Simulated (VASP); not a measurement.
# AlH3 (Fd-3m) in VASP: further runs, part 3 of 3

VASP 6.6.1.

### 4 Electric field gradients, PBE

File INCAR:

```
  PREC = Accurate
  ENCUT = 520
  EDIFF = 1E-8
  ISMEAR = -1
  SIGMA = 0.02
  LREAL = Auto
  LASPH = True
  NELM = 80
  ALGO = Normal
  ISIF = 2
  LWAVE = False
  LCHARG = False
  GGA = PE
  LEFG = True
  ISYM = 0
  NBANDS = 26
```

File KPOINTS:

```
Automatic mesh
0
Gamma
  6 6 6
```

File POSCAR:

```
AlH3
1.0
    0.0000000000      4.4893505500      4.4893505500
    4.4893505500      0.0000000000      4.4893505500
    4.4893505500      4.4893505500      0.0000000000
Al H
4 12
Direct
    0.1250000000      0.6250000000      0.6250000000
    0.6250000000      0.1250000000      0.6250000000
    0.6250000000      0.6250000000      0.1250000000
    0.6250000000      0.6250000000      0.6250000000
    0.3050904100      0.3050904100      0.6949095900
    0.6949095900      0.6949095900      0.3050904100
    0.3050904100      0.6949095900      0.3050904100
    0.6949095900      0.3050904100      0.6949095900
    0.6949095900      0.3050904100      0.3050904100
    0.3050904100      0.6949095900      0.6949095900
    0.9449095900      0.9449095900      0.5550904100
    0.5550904100      0.5550904100      0.9449095900
    0.9449095900      0.5550904100      0.9449095900
    0.5550904100      0.9449095900      0.5550904100
    0.5550904100      0.9449095900      0.9449095900
    0.9449095900      0.5550904100      0.5550904100
```

Potentials or basis: VASP PAW PBE potentials, release 64 (Al, H).

The run is started by

```console
cat potpaw_PBE.64/Al/POTCAR potpaw_PBE.64/H/POTCAR > POTCAR
mpirun -np 1 vasp_std > vasp.out
```

OUTCAR:

```text
PREC = Accurate
   ENCUT = 520
   EDIFF = 1E-8
   ISMEAR = -1
   LREAL = Auto
   LASPH = True
   NELM = 80
   ISIF = 2
   GGA = PE
   ISYM = 0

 ion  position               nearest neighbor table
   1  0.125  0.625  0.625-   5 1.71   7 1.71  10 1.71  11 1.71  13 1.71  16 1.71   4 3.17   3 3.17
                             2 3.17   2 3.17   3 3.17   4 3.17
   2  0.625  0.125  0.625-   5 1.71   8 1.71   9 1.71  11 1.71  14 1.71  15 1.71   4 3.17   3 3.17
                             1 3.17   3 3.17   4 3.17   1 3.17
   3  0.625  0.625  0.125-   6 1.71   7 1.71   9 1.71  12 1.71  13 1.71  15 1.71   4 3.17   1 3.17
                             2 3.17   4 3.17   2 3.17   1 3.17
   4  0.625  0.625  0.625-   6 1.71   8 1.71  10 1.71  12 1.71  14 1.71  16 1.71   1 3.17   2 3.17
                             3 3.17   3 3.17   2 3.17   1 3.17
   5  0.305  0.305  0.695-   1 1.71   2 1.71
   6  0.695  0.695  0.305-   3 1.71   4 1.71
   7  0.305  0.695  0.305-   1 1.71   3 1.71
   8  0.695  0.305  0.695-   2 1.71   4 1.71
   9  0.695  0.305  0.305-   2 1.71   3 1.71
  10  0.305  0.695  0.695-   1 1.71   4 1.71
  11  0.945  0.945  0.555-   1 1.71   2 1.71
  12  0.555  0.555  0.945-   3 1.71   4 1.71
  13  0.945  0.555  0.945-   1 1.71   3 1.71
  14  0.555  0.945  0.555-   2 1.71   4 1.71
  15  0.555  0.945  0.945-   2 1.71   3 1.71
  16  0.945  0.555  0.555-   1 1.71   4 1.71

IMPORTANT INFORMATION: All symmetrisations will be switched off!
NOSYMM: (Re-)initialisation of all symmetry stuff for point group C_1.

----------------------------------------------------------------------------------------

                                     Primitive cell

  volume of cell :     180.9592

  direct lattice vectors                    reciprocal lattice vectors
     0.000000000  4.489350550  4.489350550    -0.111374684  0.111374684  0.111374684
     4.489350550  0.000000000  4.489350550     0.111374684 -0.111374684  0.111374684
     4.489350550  4.489350550  0.000000000     0.111374684  0.111374684 -0.111374684

  length of vectors
     6.348900434  6.348900434  6.348900434     0.192906612  0.192906612  0.192906612

  position of ions in fractional coordinates (direct lattice)
     0.125000000  0.625000000  0.625000000
     0.625000000  0.125000000  0.625000000
     0.625000000  0.625000000  0.125000000
     0.625000000  0.625000000  0.625000000
     0.305090410  0.305090410  0.694909590
     0.694909590  0.694909590  0.305090410
[... 8 lines left out ...]
     0.555090410  0.944909590  0.944909590
     0.944909590  0.555090410  0.555090410

  ion indices of the primitive-cell ions
   primitive index   ion index
                 1           1
                 2           2
                 3           3
                 4           4
                 5           5
                 6           6
[... 8 lines left out ...]
                15          15
                16          16

----------------------------------------------------------------------------------------

 KPOINTS: Automatic mesh

Automatic generation of k-mesh.
 Grid dimensions read from file:
 generate k-points for:    6    6    6

 Generating k-lattice:

  Cartesian coordinates                     Fractional coordinates (reciprocal lattice)
[... 96 lines left out ...]

 number of electron      24.0000003 magnetization

 Free energy of the ion-electron system (eV)
  ---------------------------------------------------
  ext. energy  EPLUGINS =         0.00000000
  ---------------------------------------------------
  free energy    TOTEN  =       -55.77691843 eV

  energy without entropy =      -55.77691843  energy(sigma->0) =      -55.77691843

 E-fermi :   0.1132     XC(G=0):  -7.1408

 val. band max:       -0.3000158664   @ k =   0.0000   0.0000   0.0000
 cond. band min:       2.9329000626   @ k =   0.5000   0.0000   0.5000
 fundamental gap:      3.2329159290
 Fermi energy:         0.1132462543

 k-point     1 :       0.0000    0.0000    0.0000
  band No.  band energies     occupation
      1      -9.2773      2.00000
      2      -5.0791      2.00000
      3      -5.0791      2.00000
      4      -5.0791      2.00000
      5      -5.0058      2.00000
      6      -4.1795      2.00000
[... 637 lines left out ...]
     23       7.9425      0.00000
     24       8.6082      0.00000

 [... further k-points ...]

 [bands above 24 left out]

------------------------ aborting loop because EDIFF is reached ----------------------------------------

  FORCE on cell =-STRESS in cart. coord.  units (eV):
  Direction    XX          YY          ZZ          XY          YZ          ZX
  --------------------------------------------------------------------------------------
  -------------------------------------------------------------------------------------
  Total        1.7315627      1.7315634      1.7315638      0.0000025      0.0000030      0.0000025
  in kB       15.3309211     15.3309279     15.3309306      0.0000222      0.0000264      0.0000222
  external PRESSURE =      15.3309266 kB  Pullay stress =       0.0000000 kB

 VOLUME and BASIS-vectors are now :
 -----------------------------------------------------------------------------
  energy-cutoff  :      520.00
  volume of cell :      180.96
      direct lattice vectors                 reciprocal lattice vectors
     0.000000000  4.489350550  4.489350550    -0.111374684  0.111374684  0.111374684
     4.489350550  0.000000000  4.489350550     0.111374684 -0.111374684  0.111374684
     4.489350550  4.489350550  0.000000000     0.111374684  0.111374684 -0.111374684

 POSITION                                       TOTAL-FORCE (eV/Angst)
 -----------------------------------------------------------------------------------
      5.61169      3.36701      3.36701        -0.000000     -0.000000      0.000000
      3.36701      5.61169      3.36701        -0.000000     -0.000000     -0.000000
      3.36701      3.36701      5.61169         0.000000     -0.000000     -0.000000
      5.61169      5.61169      5.61169        -0.000000     -0.000000      0.000000
      4.48935      4.48935      2.73932         0.000000      0.000001     -0.081300
      4.48935      4.48935      6.23939         0.000000      0.000000      0.081300
[... 8 lines left out ...]
      8.48406      6.73403      6.73403         0.081300     -0.000001     -0.000001
      4.98399      6.73403      6.73403        -0.081300     -0.000000     -0.000000
 -----------------------------------------------------------------------------------
    total drift:                                0.000000      0.000000     -0.000000

  FREE ENERGIE OF THE ION-ELECTRON SYSTEM (eV)
  ---------------------------------------------------
  free  energy   TOTEN  =       -55.7769184321 eV

  energy  without entropy=      -55.7769184321  energy(sigma->0) =      -55.77691843

 Electric field gradients (V/A^2)
---------------------------------------------------------------------
 ion       V_xx      V_yy      V_zz      V_xy      V_xz      V_yz
---------------------------------------------------------------------
   1       0.000    -0.000    -0.000    -0.706    -0.706     0.706
   2      -0.000     0.000    -0.000    -0.706     0.706    -0.706
   3      -0.000    -0.000     0.000     0.706    -0.706    -0.706
   4       0.000    -0.000     0.000     0.706     0.706     0.706
   5       2.517     2.517    -5.034   -10.080    -0.001    -0.001
   6       2.517     2.517    -5.034    10.079    -0.001    -0.001
[... 8 lines left out ...]
  15      -5.034     2.517     2.517    -0.001    -0.001   -10.080
  16      -5.034     2.517     2.517    -0.001    -0.001    10.079
---------------------------------------------------------------------

 Electric field gradients after diagonalization (V/A^2)
 (convention: |V_zz| > |V_xx| > |V_yy|)
----------------------------------------------------------------------
 ion       V_xx      V_yy      V_zz     asymmetry (V_yy - V_xx)/ V_zz
----------------------------------------------------------------------
   1      -0.706    -0.706     1.412       0.000
   2      -0.706    -0.706     1.412       0.000
   3      -0.706    -0.706     1.412       0.000
   4      -0.706    -0.706     1.412       0.000
   5      -7.563    -5.034    12.597       0.201
   6      -7.562    -5.034    12.596       0.201
[... 8 lines left out ...]
  15      -7.563    -5.034    12.597       0.201
  16      -7.562    -5.034    12.596       0.201
----------------------------------------------------------------------

           NMR quadrupolar parameters

 Cq : quadrupolar parameter    Cq=e*Q*V_zz/h
 eta: asymmetry parameters     (V_yy - V_xx)/ V_zz
 Q  : nuclear electric quadrupole moment in mb (millibarn)
----------------------------------------------------------------------
 ion       Cq(MHz)       eta       Q (mb)
----------------------------------------------------------------------
   1       0.003       0.000       1.000
   2       0.003       0.000       1.000
   3       0.003       0.000       1.000
   4       0.003       0.000       1.000
   5       0.030       0.201       1.000
   6       0.030       0.201       1.000
[... 8 lines left out ...]
  15       0.030       0.201       1.000
  16       0.030       0.201       1.000
----------------------------------------------------------------------
```

It took 12 min on 1 thread of Intel Xeon 6975P-C (Granite Rapids), shared host; peak memory 0.49 GiB.

Results:

```
Free energy            : -55.7769 eV
Pressure               : 1.5 GPa
Largest force          : 0.081 eV/Å
Band gap on the k mesh : 3.23 eV, indirect (least direct gap 3.54 eV)
```

Forces in eV/Å, atoms in the order of the input:
```
Al   0.000  0.000  0.000
Al   0.000  0.000  0.000
Al   0.000  0.000  0.000
Al   0.000  0.000  0.000
H    0.000  0.000 -0.081
H    0.000  0.000  0.081
H    0.000 -0.081  0.000
H    0.000  0.081  0.000
H   -0.081  0.000  0.000
H    0.081  0.000  0.000
H    0.000  0.000  0.081
H    0.000  0.000 -0.081
H    0.000  0.081  0.000
H    0.000 -0.081  0.000
H    0.081  0.000  0.000
H   -0.081  0.000  0.000
```

Levels at points of the mesh, in eV from the valence-band top:
| k point | band 10 | band 11 | band 12 | band 13 | band 14 | band 15 |
| --- | --- | --- | --- | --- | --- | --- |
| (0.00, 0.00, 0.00) | -3.46 | 0.00 | 0.00 | 3.54 | 4.97 | 4.97 |
| (0.50, 0.00, 0.00) | -1.70 | -1.28 | -1.28 | 3.65 | 4.52 | 5.31 |
| (0.00, 0.50, 0.00) | -1.70 | -1.28 | -1.28 | 3.65 | 4.52 | 5.31 |
| (0.00, 0.00, 0.50) | -1.70 | -1.28 | -1.28 | 3.65 | 4.52 | 5.31 |
| (0.50, 0.50, 0.50) | -1.70 | -1.28 | -1.28 | 3.65 | 4.52 | 5.31 |
| (0.50, 0.50, 0.00) | -2.00 | -1.29 | -1.29 | 3.23 | 3.23 | 5.87 |
| (0.00, 0.50, 0.50) | -2.00 | -1.29 | -1.29 | 3.23 | 3.23 | 5.87 |
| (0.50, 0.00, 0.50) | -2.00 | -1.29 | -1.29 | 3.23 | 3.23 | 5.87 |

Electric field gradients, principal values (V/Å²):
```
atom     Vxx     Vyy     Vzz
1 Al  -0.706  -0.706   1.412
2 Al  -0.706  -0.706   1.412
3 Al  -0.706  -0.706   1.412
4 Al  -0.706  -0.706   1.412
 5 H  -5.034  -7.563  12.597
 6 H  -5.034  -7.562  12.596
 7 H  -5.034  -7.563  12.597
 8 H  -5.034  -7.562  12.596
 9 H  -5.034  -7.563  12.597
10 H  -5.034  -7.562  12.596
11 H  -5.034  -7.563  12.597
12 H  -5.034  -7.562  12.596
13 H  -5.034  -7.563  12.597
14 H  -5.034  -7.562  12.596
15 H  -5.034  -7.563  12.597
16 H  -5.034  -7.562  12.596
```
